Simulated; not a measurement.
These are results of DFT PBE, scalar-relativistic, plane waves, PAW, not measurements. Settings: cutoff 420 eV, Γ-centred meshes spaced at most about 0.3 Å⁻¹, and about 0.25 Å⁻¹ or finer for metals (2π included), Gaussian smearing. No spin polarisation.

These are static total energies at zero pressure.

**Question.** Order these relaxed structures of LaHg by energy, lowest first, with the energy over the lowest of them.
A. Space group R-3m (No. 166), trigonal, a = 3.960 Å, c = 14.432 Å. La is surrounded by 6 Hg at 3.32 Å and 6 La at 3.96 Å; around Hg lie 6 La at 3.32 Å and 6 Hg at 3.96 Å.
B. Space group P6/mmm (No. 191), hexagonal, a = 3.493 Å, c = 6.503 Å. La has 2 Hg at 3.25 Å and 6 La at 3.49 Å; Hg is surrounded by 2 La at 3.25 Å and 6 Hg at 3.49 Å.
C. Space group Fm-3m (No. 225), cubic, a = 6.517 Å. La has 6 Hg at 3.26 Å; around Hg lie 6 La at 3.26 Å.

**Answer.** A (0 meV/atom), C (86 meV/atom), B (513 meV/atom). Forms: A CuPt (L1_1) type, R-3m; C rock salt type, Fm-3m; B P6/mmm. Counting all near atoms (those within 1.25 times the shortest distance at each site; a plus sign parts nearer from farther groups): A has La 6+6, Hg 6+6; C has La 6, Hg 6; B has La 8, Hg 8. All come from invented guesses. The lowest form computed isn't among them: it has the caesium chloride type, space group Pm-3m (No. 221), 30.0 Å³/atom, is reached from a Materials Project cell and lies 168 meV/atom below the best shown.

Spin–orbit coupling, which can matter for Hg, is left out. Cells relaxed within their symmetry can be saddle points. Some candidate types were left out of the draw beforehand, so a known form may be missing.
